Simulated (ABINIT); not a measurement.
# Bi (Im-3m) in ABINIT: notebook

Aim: see how the results for Bi move with the level of theory and the settings. Levels: BP86+D4, PBE, PBE+D3. Tasks: equation of state.

All numbers are computed with ABINIT 10.8.3 (patched build); they aren't measurements. Logs are shortened: lines on timing, memory, paths and dates and some standing lists are left out, and cuts for length are marked. The log counts tension as positive stress, the text compression.

## Step 1: Starting point

The structure is cubic, space group Im-3m (No. 229). The conventional cell has a = 3.963 Å, b = 3.963 Å, c = 3.963 Å, α = 90.00°, β = 90.00°, γ = 90.00°. Bi (site symmetry m-3m) has 8 Bi at 3.43 Å as nearest neighbours.

This isn't the form of Bi at room conditions, which is rhombohedral.

## Step 2: Equation of state, BP86+D4

Contents of run.py:

```python
import json, os
import numpy as np
from ase.eos import EquationOfState
from ase.units import GPa
from ase.calculators.mixing import SumCalculator
from dftd4.ase import DFTD4
from ase.calculators.abinit import Abinit, AbinitProfile
from ase import Atoms

atoms = Atoms(['Bi'],
              cell=[[-1.9814305318, 1.9814305318, 1.9814305318], [1.9814305318, -1.9814305318, 1.9814305318], [1.9814305318, 1.9814305318, -1.9814305318]],
              scaled_positions=[[0.0, 0.0, 0.0]],
              pbc=True)

profile = AbinitProfile(command='abinit', pp_paths=[os.path.abspath('pseudos')])
params = dict(
    pps='pawxml', xc='PBE',
    ecut=408.1708,
    pawecutdg=816.3416,
    kptopt=1,
    ngkpt=[9, 9, 9],
    nshiftk=1,
    shiftk=[0.0, 0.0, 0.0],
    ixc=-106132,
    nband=12,
    occopt=3,
    tsmear=0.05,
    nstep=100,
    tolvrs=1e-09,
    prtwf=0,
    prtden=0,
)

cell0 = atoms.cell.copy()
volumes, energies = [], []
for i, x in enumerate([0.94, 0.96, 0.98, 1.0, 1.02, 1.04, 1.06]):
    atoms.set_cell(cell0 * x ** (1 / 3), scale_atoms=True)
    atoms.calc = SumCalculator([Abinit(profile=profile, directory=f'v{i}', **params), DFTD4(method='bp86')])
    volumes.append(atoms.get_volume() / len(atoms))
    dft, disp = atoms.calc.mixer.calcs
    energies.append((dft.get_property('free_energy', atoms) + disp.get_property('energy', atoms)) / len(atoms))
    print(f'{x:5.2f} {volumes[-1]:10.5f} A^3/atom {energies[-1]:14.6f} eV/atom', flush=True)
    json.dump(dict(volumes=volumes, energies=energies), open('results.json', 'w'))
v0, e0, b0 = EquationOfState(volumes, energies, eos='vinet').fit()
print(f'V0 {v0:.4f} A^3/atom  E0 {e0:.6f} eV/atom  B0 {b0 / GPa:.2f} GPa')
```

Potentials or basis: JTH PAW PBE v2.0.

The run is started by

```console
$ python run.py
```

Log:

```text
0.94   29.24990 A^3/atom   -1966.032987 eV/atom
 0.96   29.87224 A^3/atom   -1966.030873 eV/atom
 0.98   30.49458 A^3/atom   -1966.023956 eV/atom
 1.00   31.11692 A^3/atom   -1966.012076 eV/atom
 1.02   31.73925 A^3/atom   -1965.997304 eV/atom
 1.04   32.36159 A^3/atom   -1965.978956 eV/atom
 1.06   32.98393 A^3/atom   -1965.957142 eV/atom
V0 29.2960 A^3/atom  E0 -1966.033048 eV/atom  B0 65.34 GPa
```

abinit.in:

```text
ecut 408.1708 eV
ixc -106132
kptopt 1
natom 1
nband 12
ngkpt
9 9 9
nshiftk 1
nsppol 1
nstep 100
occopt 3
pawecutdg 816.3416 eV
prtden 0
prtwf 0
shiftk
0.0 0.0 0.0
tolvrs 1e-09
tsmear 0.05 eV
#Definition of the unit cell
acell
1.00000000000000 1.00000000000000 1.00000000000000 Angstrom
rprim
-2.02029197696215 2.02029197696215 2.02029197696215
2.02029197696215 -2.02029197696215 2.02029197696215
2.02029197696215 2.02029197696215 -2.02029197696215
chkprim 0 # Allow non-primitive cells
#Definition of the atom types
ntypat 1
znucl 83
#Enumerate different atomic species
typat
 1
pseudos "./pseudos/Bi.GGA_PBE-JTH.xml"
#Definition of the atoms
xcart
0.00000000000000 0.00000000000000 0.00000000000000
chkexit 1 # abinit.exit file in the running directory terminates after the current SCF
```

abinit.abo:

```text
.Version 10.8.3 of ABINIT
 Symmetries : space group Im -3 m (#229); Bravais cI (body-center cubic)
================================================================================
 Values of the parameters that define the memory need of the present run
     intxc =       0    ionmov =       0      iscf =      17    lmnmax =      18
     lnmax =       6     mgfft =      24  mpssoang =       3    mqgrid =    3001
     natom =       1  nloc_mem =       2    nspden =       1   nspinor =       1
    nsppol =       1      nsym =      48    n1xccc =       1    ntypat =       1
    occopt =       3   xclevel =       2
       mpw =         630          nfft =       13824          nkpt =          35
 PAW method is used; the additional fine FFT grid is defined by:
   mgfftf=        36    nfftf =     46656
================================================================================
================================================================================

--------------------------------------------------------------------------------
------------- Echo of variables that govern the present computation ------------
--------------------------------------------------------------------------------
 -outvars: echo values of preprocessed input variables --------
            acell      1.8897261259E+00  1.8897261259E+00  1.8897261259E+00 Bohr
              amu      2.08980370E+02
          chkexit           1
          chkprim           0
             ecut      1.50000002E+01 Hartree
              ixc     -106132
         kptrlatt        9    0    0      0    9    0      0    0    9
          kptrlen      5.95135893E+01
            natom           1
            nband          12
            ngfft          24      24      24
          ngfftdg          36      36      36
             nkpt          35
            nstep         100
             nsym          48
           ntypat           1
           occopt           3
        pawecutdg      3.00000005E+01 Hartree
         pawxcdev           0
           prtden           0
            prtwf           0
            rprim     -2.0202919770E+00  2.0202919770E+00  2.0202919770E+00
                       2.0202919770E+00 -2.0202919770E+00  2.0202919770E+00
                       2.0202919770E+00  2.0202919770E+00 -2.0202919770E+00
          spgroup         229
           tolvrs      1.00000000E-09
           tsmear      1.83746611E-03 Hartree
            typat      1
           useylm           1
            znucl       83.00000

================================================================================

 chkinp: Checking input parameters for consistency.

================================================================================
== DATASET  1 ==================================================================

--- !DatasetInfo
iteration_state: {dtset: 1, }
dimensions: {natom: 1, nkpt: 35, mband: 12, nsppol: 1, nspinor: 1, nspden: 1, mpw: 630, }
cutoff_energies: {ecut:  15.0, pawecutdg:  30.0, }
electrons: {nelect:   1.50000000E+01, charge:   0.00000000E+00, occopt:   3.00000000E+00, tsmear:   1.83746611E-03, }
meta: {optdriver: 0, ionmov: 0, optcell: 0, iscf: 17, paral_kgb: 0, }
...

 Real(R)+Recip(G) space primitive vectors, cartesian coordinates (Bohr,Bohr^-1):
 R(1)= -3.8177985  3.8177985  3.8177985  G(1)=  0.0000000  0.1309655  0.1309655
 R(2)=  3.8177985 -3.8177985  3.8177985  G(2)=  0.1309655  0.0000000  0.1309655
 R(3)=  3.8177985  3.8177985 -3.8177985  G(3)=  0.1309655  0.1309655  0.0000000
 Unit cell volume ucvol=  2.2258660E+02 bohr^3
 Angles (23,13,12)=  1.09471221E+02  1.09471221E+02  1.09471221E+02 degrees

 Coarse grid specifications (used for wave-functions):

 getcut: wavevector=  0.0000  0.0000  0.0000  ngfft=  24  24  24
         ecut(hartree)=     15.000   => boxcut(ratio)=   2.08174

 Fine grid specifications (used for densities):

 getcut: wavevector=  0.0000  0.0000  0.0000  ngfft=  36  36  36
         ecut(hartree)=     30.000   => boxcut(ratio)=   2.20802

 getcut : COMMENT -
  Note that boxcut > 2.2 ; recall that boxcut=Gcut(box)/Gcut(sphere) = 2
[... 48 lines left out ...]
- [  3.8177985,  -3.8177985,   3.8177985, ]
- [  3.8177985,   3.8177985,  -3.8177985, ]
lattice_lengths: [   6.61262,    6.61262,    6.61262, ]
lattice_angles: [109.471, 109.471, 109.471, ] # degrees, (23, 13, 12)
lattice_volume:   2.2258660E+02
convergence: {deltae: -1.418E-10, res2:  5.015E-10, residm:  7.201E-04, diffor: null, }
etotal    :  -7.22144166E+01
entropy   :   0.00000000E+00
fermie    :   2.57843807E-01
cartesian_stress_tensor: # hartree/bohr^3
- [  1.00318533E-04,   0.00000000E+00,   0.00000000E+00, ]
- [  0.00000000E+00,   1.00318533E-04,   0.00000000E+00, ]
- [  0.00000000E+00,   0.00000000E+00,   1.00318533E-04, ]
pressure_GPa:  -2.9515E+00
xred      :
- [  0.0000E+00,   0.0000E+00,   0.0000E+00, Bi]
cartesian_forces: # hartree/bohr
- [ -0.00000000E+00,  -0.00000000E+00,  -0.00000000E+00, ]
force_length_stats: {min:   0.00000000E+00, max:   0.00000000E+00, mean:   0.00000000E+00, }
...

 Integrated electronic density in atomic spheres:
 ------------------------------------------------
 Atom  Sphere_radius  Integrated_density
    1        2.41231         12.12292472

================================================================================

 ----iterations are completed or convergence reached----

 Mean square residual over all n,k,spin=   32.890E-07; max=  72.006E-05
 reduced coordinates (array xred) for    1 atoms
       0.000000000000      0.000000000000      0.000000000000
 rms dE/dt=  0.0000E+00; max dE/dt=  0.0000E+00; dE/dt below (all hartree)
    1       0.000000000000      0.000000000000      0.000000000000

 cartesian coordinates (angstrom) at end:
    1      0.00000000000000     0.00000000000000     0.00000000000000

 cartesian forces (hartree/bohr) at end:
    1     -0.00000000000000    -0.00000000000000    -0.00000000000000
 frms,max,avg= 0.0000000E+00 0.0000000E+00   0.000E+00  0.000E+00  0.000E+00 h/b

 cartesian forces (eV/Angstrom) at end:
    1     -0.00000000000000    -0.00000000000000    -0.00000000000000
 frms,max,avg= 0.0000000E+00 0.0000000E+00   0.000E+00  0.000E+00  0.000E+00 e/A
 length scales=  1.889726125908  1.889726125908  1.889726125908 bohr
              =  1.000000000000  1.000000000000  1.000000000000 angstroms
 Fermi (or HOMO) energy (hartree) =   0.25784   Average Vxc (hartree)=  -0.34129
 Eigenvalues (hartree) for nkpt=  35  k points:
 kpt#   1, nband= 12, wtk=  0.00137, kpt=  0.0000  0.0000  0.0000 (reduced coord)
  -0.58283   -0.58283   -0.58283   -0.57900   -0.57900   -0.22331    0.42978    0.42978
   0.42978    0.57317    0.65277    0.65278
      occupation numbers for kpt#   1
   2.00000    2.00000    2.00000    2.00000    2.00000    2.00000    0.00000    0.00000
   0.00000    0.00000    0.00000    0.00000
 prteigrs : prtvol=0 or 1, do not print more k-points.

--- !EnergyTerms
iteration_state     : {dtset: 1, }
comment             : Components of total free energy in Hartree
kinetic             :  4.69963828401950E+00
hartree             :  1.81819329680671E+01
xc                  : -2.54435642219781E+00
Ewald energy        : -5.36190896093647E+01
psp_core            :  1.88449967229766E+00
local_psp           : -6.06242860625639E+01
PAW spherical_terms :  1.98074465478743E+01
internal            : -7.22142146218678E+01
'-kT*entropy'       : -1.84077834156645E-04
total_energy        : -7.22143986997020E+01
total_energy_eV     : -1.96505389553886E+03
...

--- !EnergyTermsDC
iteration_state     : {dtset: 1, }
comment             : '"Double-counting" decomposition of free energy'
band_energy         : -5.53822725996687E+00
Ewald energy        : -5.36190896093647E+01
psp_core            :  1.88449967229766E+00
xc_dc               : -1.78728942519844E+01
PAW spherical_terms :  2.93147890922913E+00
internal            : -7.22142325397892E+01
'-kT*entropy'       : -1.84077834156645E-04
total_energy_dc     : -7.22144166176234E+01
total_energy_dc_eV  : -1.96505438311034E+03
...

--- !EnergyTermsWithPAWCore
iteration_state     : {dtset: 1, }
comment             : 'Components of total free energy, including PAW core contributions'
Total energy        : -2.15332406046379E+04
Total energy DC     : -2.15332406225558E+04
Total energy (eV)   : -5.85949327220442E+05
Total energy DC (eV): -5.85949327708014E+05
...

 Cartesian components of stress tensor (hartree/bohr^3)
  sigma(1 1)=  1.00318533E-04  sigma(3 2)=  0.00000000E+00
  sigma(2 2)=  1.00318533E-04  sigma(3 1)=  0.00000000E+00
  sigma(3 3)=  1.00318533E-04  sigma(2 1)=  0.00000000E+00

-Cartesian components of stress tensor (GPa)         [Pressure= -2.9515E+00 GPa]
- sigma(1 1)=  2.95147313E+00  sigma(3 2)=  0.00000000E+00
- sigma(2 2)=  2.95147313E+00  sigma(3 1)=  0.00000000E+00
- sigma(3 3)=  2.95147313E+00  sigma(2 1)=  0.00000000E+00

== END DATASET(S) ==============================================================
================================================================================

 -outvars: echo values of variables after computation  --------
            acell      1.8897261259E+00  1.8897261259E+00  1.8897261259E+00 Bohr
           etotal     -7.2214416618E+01
            fcart     -0.0000000000E+00 -0.0000000000E+00 -0.0000000000E+00
            rprim     -2.0202919770E+00  2.0202919770E+00  2.0202919770E+00
                       2.0202919770E+00 -2.0202919770E+00  2.0202919770E+00
                       2.0202919770E+00  2.0202919770E+00 -2.0202919770E+00
           strten      1.0031853251E-04  1.0031853251E-04  1.0031853251E-04
                       0.0000000000E+00  0.0000000000E+00  0.0000000000E+00
 Calculation completed.
```

Run time: 70 s. Hardware: 1 thread of Arm Neoverse V1, shared host; peak memory 0.11 GiB.

What came out:

```
Equilibrium volume : 29.30 Å³/atom (rough: see the caveat)
Bulk modulus       : 66 GPa (rough)
```

Energy against volume, from the lowest point:
```tsv
volume (Å³/atom)	energy (meV/atom)
29.250	0.00
29.872	2.11
30.495	9.03
31.117	20.91
31.739	35.68
32.362	54.03
32.984	75.85
```

Caveat: the cutoff is too short for stress, so the log's stress isn't used; pressures at fixed basis lie under the slope of the energies; the minimum lies near or beyond the end of the volumes run; the log and the count of SCF iterations are those of the last ABINIT call alone; the PAW data sets were made with another functional, which shifts forces and pressure a little; spin-orbit coupling is left out, which moves the levels of the heavy elements.

## Step 3: Equation of state, PBE

Contents of run.abi:

```
# Datasets: one volume each
ndtset 7
getwfk -1
scalecart1 3*0.9795861087
scalecart2 3*0.9864848297
scalecart3 3*0.9932883884
scalecart4 3*1.0000000000
scalecart5 3*1.0066227096
scalecart6 3*1.0131594038
scalecart7 3*1.0196128224

# Pseudopotentials
pp_dirpath "./"
pseudos "Bi.upf"

# Structure
acell 3.4319383527 3.4319383527 3.4319383527 Angstrom
rprim
    -0.5773502692     0.5773502692     0.5773502692
     0.5773502692    -0.5773502692     0.5773502692
     0.5773502692     0.5773502692    -0.5773502692
ntypat 1
znucl 83
natom 1
typat 1
xred
     0.0000000000     0.0000000000     0.0000000000

# Plane-wave basis
ecut 897.975746 eV

# k points
kptopt 1
ngkpt 9 9 9
nshiftk 1
shiftk 0.0 0.0 0.0

# Exchange and correlation
ixc 11

# Bands and occupations
nband 12
occopt 3
tsmear 0.00183747

# SCF cycle
nstep 100
tolvrs 1.0e-10

# Output
iomode 3
prtwf 1
prtden 0
prteig 0
prtebands 0
```

Potentials or basis: PseudoDojo NC SR PBE v0.4.1 standard.

The run is started by

```console
$ abinit run.abi > log 2>&1
```

run.abo:

```text
.Version 10.8.3 of ABINIT
 DATASET    1 : space group Im -3 m (#229); Bravais cI (body-center cubic)
================================================================================
 Values of the parameters that define the memory need for DATASET  1.
     intxc =       0    ionmov =       0      iscf =       7    lmnmax =       6
     lnmax =       6     mgfft =      36  mpssoang =       3    mqgrid =    3001
     natom =       1  nloc_mem =       1    nspden =       1   nspinor =       1
    nsppol =       1      nsym =      48    n1xccc =    2501    ntypat =       1
    occopt =       3   xclevel =       2
       mpw =        1812          nfft =       46656          nkpt =          35
================================================================================
================================================================================
[... 61 lines left out ...]
 DATASET    7 : space group Im -3 m (#229); Bravais cI (body-center cubic)
================================================================================
 Values of the parameters that define the memory need for DATASET  7.
     intxc =       0    ionmov =       0      iscf =       7    lmnmax =       6
     lnmax =       6     mgfft =      36  mpssoang =       3    mqgrid =    3001
     natom =       1  nloc_mem =       1    nspden =       1   nspinor =       1
    nsppol =       1      nsym =      48    n1xccc =    2501    ntypat =       1
    occopt =       3   xclevel =       2
       mpw =        2030          nfft =       46656          nkpt =          35
================================================================================
================================================================================
[... 1083 lines left out ...]
            acell      6.4854235676E+00  6.4854235676E+00  6.4854235676E+00 Bohr
           etotal1    -8.2045707057E+01
           etotal2    -8.2046309225E+01
           etotal3    -8.2046709880E+01
           etotal4    -8.2046927781E+01
           etotal5    -8.2046981384E+01
           etotal6    -8.2046889571E+01
           etotal7    -8.2046668714E+01
            fcart1    -0.0000000000E+00 -0.0000000000E+00 -0.0000000000E+00
            fcart2    -0.0000000000E+00 -0.0000000000E+00 -0.0000000000E+00
            fcart3    -0.0000000000E+00 -0.0000000000E+00 -0.0000000000E+00
            fcart4     0.0000000000E+00  0.0000000000E+00  0.0000000000E+00
            fcart5    -0.0000000000E+00 -0.0000000000E+00 -0.0000000000E+00
            fcart6     0.0000000000E+00  0.0000000000E+00  0.0000000000E+00
            fcart7     0.0000000000E+00  0.0000000000E+00  0.0000000000E+00
            rprim1    -5.6556430356E-01  5.6556430356E-01  5.6556430356E-01
                       5.6556430356E-01 -5.6556430356E-01  5.6556430356E-01
                       5.6556430356E-01  5.6556430356E-01 -5.6556430356E-01
[... 17 lines left out ...]
                       5.8867373749E-01  5.8867373749E-01 -5.8867373749E-01
           strten1    -1.6695450579E-04 -1.6695450579E-04 -1.6695450579E-04
                       0.0000000000E+00  0.0000000000E+00  0.0000000000E+00
           strten2    -1.1689033400E-04 -1.1689033400E-04 -1.1689033400E-04
                       0.0000000000E+00  0.0000000000E+00  0.0000000000E+00
           strten3    -7.1121579247E-05 -7.1121579247E-05 -7.1121579247E-05
                       0.0000000000E+00  0.0000000000E+00  0.0000000000E+00
           strten4    -2.9860972492E-05 -2.9860972492E-05 -2.9860972492E-05
                       0.0000000000E+00  0.0000000000E+00  0.0000000000E+00
           strten5     6.9407564436E-06  6.9407564436E-06  6.9407564436E-06
                       0.0000000000E+00  0.0000000000E+00  0.0000000000E+00
           strten6     3.9502729737E-05  3.9502729737E-05  3.9502729737E-05
                       0.0000000000E+00  0.0000000000E+00  0.0000000000E+00
           strten7     6.8314678256E-05  6.8314678256E-05  6.8314678256E-05
                       0.0000000000E+00  0.0000000000E+00  0.0000000000E+00
 Calculation completed.
```

Run time: 2 min. Hardware: 1 thread of Arm Neoverse V1, shared host; peak memory 0.11 GiB.

Results:

```
Equilibrium volume                      : 31.65 Å³/atom
Bulk modulus                            : 53 GPa
Pressure derivative of the bulk modulus : 4.6
```

Energy against volume, from the lowest point:
| volume (Å³/atom) | energy (meV/atom) |
| --- | --- |
| 29.250 | 34.68 |
| 29.872 | 18.29 |
| 30.495 | 7.39 |
| 31.117 | 1.46 |
| 31.739 | 0.00 |
| 32.362 | 2.50 |
| 32.984 | 8.51 |

Caveat: pressures at fixed basis lie under the slope of the energies; spin-orbit coupling is left out, which moves the levels of the heavy elements.

(Part 1 of 2 ends here.)
